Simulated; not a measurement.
**ThCu2P2 (P-3m1): a single-point run**

The task is a single-point run on ThCu2P2 (P-3m1). The structure is shown as the input types it.

Computed with an electronic-structure code (DFT PBE, scalar-relativistic, plane waves, PAW, unless a step's input says otherwise).

2 further runs of the same task are left out: 2 set aside as unsound or not needed.

## Step 1: The system as given

Symmetry: P-3m1, No. 164, trigonal system. The conventional cell has a = 4.021 Å, b = 4.021 Å, c = 6.491 Å, α = 90.00°, β = 90.00°, γ = 120.00°. Around Th (site symmetry -3m) lie 6 P at 2.90 Å and 6 Cu at 3.30 Å. Cu (site symmetry 3m) has 4 P at 2.40 to 2.41 Å as nearest neighbours. P (site symmetry 3m) is surrounded by 4 Cu at 2.40 to 2.41 Å and 3 Th at 2.90 Å.

Structure file:

```
CELL_PARAMETERS angstrom
4.02120 0.00000 0.00000
-2.01060 3.48246 0.00000
0.00000 0.00000 6.49089
ATOMIC_POSITIONS crystal
Th 0.00000 0.00000 0.00000
Cu 0.33333 0.66667 0.63861
Cu 0.66667 0.33333 0.36139
P 0.33333 0.66667 0.26788
P 0.66667 0.33333 0.73212
```

## Step 2: The run

input.yaml

```yaml
crystal:
  lattice:
    - [4.021203468269, -1.72536522387e-32, 2.519431078131e-19]
    - [-2.010601734135, 3.482464357307, -1.259715539065e-19]
    - [4.046226468862e-19, 6.645951239149e-33, 6.490885593989]
  atoms:
    - { symbol: Th, position: [-2.67225331781e-34, 2.576482434398e-35, -1.340797238114e-20] }
    - { symbol: Cu, position: [0.3333333333333, 0.6666666666667, 0.6386116083576] }
    - { symbol: Cu, position: [0.6666666666667, 0.3333333333333, 0.3613883916424] }
    - { symbol: P, position: [0.3333333333333, 0.6666666666667, 0.2678839412709] }
    - { symbol: P, position: [0.6666666666667, 0.3333333333333, 0.7321160587291] }
basis:
  ecutwfc: 420
  ecutrho_ratio: 4
kpoints:
  mp_grid: { grid: [8, 8, 4] }
hamiltonian:
  xc: pbe
scf:
  max_iter: 60
output:
  forces: true
  stress: true
```

Launch:

```
dft run input.yaml --threads 8 --pin off --max-ram 12288MiB --backend cpu --events-out ev --progress --plain --runs-dir out
```

Output:

```text
Error: YAML parse error: `scf.occupations.method` is required: fixed only where the cell keeps a band gap throughout the run, explicit beside scf.occupations.values (under evaluate: without them), else a smearing such as fermi_dirac (scf.occupations.width is optional; its entry in the input reference gives the default)
```

Wall time 0.02 s (8 threads of Arm Neoverse V2, shared host); peak memory 0.022 GiB.

## Step 3: Reading the log

The program refused the input before any cycle. The line that matters: «`scf.occupations.method` is required: fixed only where the cell keeps a band gap throughout the run, explicit beside scf.occupations.values (under evaluate: without them) ...»

The input leaves out something that has no default.

Fix: add the missing setting.

## Step 4: Results

| quantity | value |
| --- | --- |
| ending | refused |
| cause | required setting missing |

**Reading.** The run has to be repeated with the input mended.
